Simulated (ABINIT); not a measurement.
# TaN in ABINIT: the effect of target pressure

Crystal: TaN.

```
Ta N
1.0
     0.00000    2.17900    2.17900
     2.17900    0.00000    2.17900
     2.17900    2.17900    0.00000
Ta N
1 1
Direct
  0.50000 0.50000 0.50000
  0.00000 0.00000 0.00000
```

Alike in all runs:

* Program: ABINIT 10.8.3 (patched build)
* Task: relaxation of cell and atoms
* Functional: PBE
* Potentials or basis: JTH PAW PBE v2.0
* Cutoff: 707 eV
* k mesh: 10 × 10 × 10
* Occupations: fermi-dirac, width 0.05 eV
* Spin: no spin polarisation

Each run relaxes the cell or the atoms first.

| target pressure | relaxed volume (Å³/atom) |
| --- | --- |
| 0 GPa | 10.77 |
| 5 GPa | 10.61 |
| 10 GPa | ? |

Problem. What does the run with target pressure 10 GPa give?

Solution. Relaxed volume 10.47 Å³/atom.

Cost: 3 timed runs behind this (PBE cell relaxation; inputs of 2 atoms) needed 1.7 min of wall time each, on one thread of Intel Xeon Platinum 8259CL (Skylake/Cascade Lake). The hosts were shared with other jobs, which can slow a run.
